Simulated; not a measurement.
Relaxed bulk InGaAs₂:

```yaml
crystal:
  lattice:
    - [4.14412, 0.00000, 0.00000]
    - [0.00000, 4.14412, 0.00000]
    - [0.00000, 0.00000, 5.90400]
  atoms:
    - { symbol: In, position: [0.00000, 0.00000, 0.50000] }
    - { symbol: Ga, position: [0.50000, 0.50000, 0.00000] }
    - { symbol: As, position: [0.50000, 0.00000, 0.76971] }
    - { symbol: As, position: [0.00000, 0.50000, 0.23029] }
```

Miller indices refer to the conventional cell of P-4m2 (No. 115), a = 4.144 Å, b = 4.144 Å, c = 5.904 Å, α = 90.00°, β = 90.00°, γ = 90.00°.

Consider the (001) slab of 9 planes, 11.8 Å thick with 15 Å of vacuum as cut; outer planes In (top) and In (bottom), all atoms relaxed.

These are results of DFT PBEsol, scalar-relativistic, plane waves, PAW, not measurements. Cutoff 420 eV; k points 8×8×1 on the computed 9-atom cell (Γ-centred); Gaussian smearing, width 0.10 eV; no spin polarisation. A dipole correction removes the field between periodic images along c.

The slab isn't stoichiometric (In3Ga2As4), so its surface energy depends on the chemical potentials; it is given with the excess atoms taken from the element's standard state, a limit at which the compound may itself be unstable, so the figure can be too low.

Question: Give the surface energy with the excess atoms taken from the elements.

Answer: 1.24 J/m².

Question: Give the work function.

Answer: 4.63 eV.

Question: The top two planes lie 1.592 Å apart in the bulk. How does relaxation change this?

Answer: The spacing becomes 1.729 Å (+8.6 %).

Timing: 7 of the runs behind this took 4.8 s to 3.7 min of wall time each (median 41 s), on 1 to 4 threads of Arm Neoverse V1 or Intel Xeon 6975P-C (Granite Rapids), where recorded. Of these: PBEsol single point (2 runs, 4 to 9 atoms), 12 to 61 s each on one thread; PBEsol relaxation (9 atoms), 3.4 min on one thread; PBEsol cell relaxation (4 atoms), 3.7 min on one thread. This isn't a like-for-like benchmark. Some hosts were shared, so the times are rough. The program was a development build.
